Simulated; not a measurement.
## CdTe: frozen-core PAW against all-electron methods

```xyz
6
Lattice="4.7172 0.0000 0.0000 -2.3586 4.0852 0.0000 0.0000 0.0000 10.5000" Properties=species:S:1:pos:R:3 pbc="T T T"
Cd   -1.1643    2.0166    7.0000
Cd    1.1943    2.0686    0.0000
Cd    2.3285    0.0000    3.5000
Te   -1.1725    2.0308    1.7500
Te    1.1861    2.0543    5.2500
Te    2.3450    0.0000    8.7500
```

Atoms are numbered in the order listed.

The conventional cell has a = 4.717 Å, b = 4.717 Å, c = 10.500 Å, α = 90.00°, β = 90.00°, γ = 120.00°. Cd (atom 1) is surrounded by 4 Te at 2.93 to 2.94 Å. Around Te (atom 4) lie 4 Cd at 2.93 to 2.94 Å.

Structure from Materials Project entry mp-1492 (possibly hypothetical), not relaxed further. The listed cell was then made from it by scaling, straining or moving an atom.

No spin–orbit coupling, which matters for the heavy atoms here.

All numbers are computed: DFT, PBEsol, PAW with the program's default frozen-core files, scalar-relativistic; DFT, PBEsol, all-electron PAW with datasets made for the crystal, scalar-relativistic; DFT, PBEsol, all-electron LAPW, scalar-relativistic.

For PAW: a Γ-centred 9×9×4 k mesh, Fermi–Dirac smearing of 0.03 eV, cutoff 420 eV, no spin polarisation; the PAW files were made with PBE, and the program remakes their frozen cores for this functional. The crystal-made all-electron datasets (AE datasets) take a cutoff of 240 eV at this cell. LAPW targets a basis error of 0.5 meV/atom. The runs share mesh, smearing and spin set-up. Plane-wave (PAW) pressures include the program's estimate of the Pulay term.

Stress and pressure are positive in compression.

The change that made this cell: equal xx and yy strain of +2 %.

Spin–orbit coupling is left out, which moves gradients at and beside heavy atoms by some per cent and at worst by a factor of two.

In a metal, gradients converge slowly with the k mesh: the values move by tens of per cent from one mesh to another, at times in sign, so only the comparison on one mesh counts.

```
                             quantity    PAW  AE datasets   LAPW
                       pressure (GPa)  -3.83        -3.82  -3.82
                      stress xx (GPa)  -3.85        -3.84  -3.84
                      stress zz (GPa)  -3.78        -3.77  -3.77
               force on Te4, y (eV/Å)  0.016        0.016  0.016
field gradient Vzz at Cd1 (10²¹ V/m²)   6.31         6.41      –
```

PAW's pressure differs from the LAPW value by about 0.01 GPa or less.

Cost: 3 timed runs behind this (inputs of 6 atoms) needed 23 s to 3.7 min of wall time each, on 2 threads of Arm Neoverse V2. Launch command: `dft run input.yaml --threads 2 --pin off --max-ram 8192MiB --backend cpu --events-out ev --progress --plain --runs-dir out`. The hosts were shared, and the program was a development build.
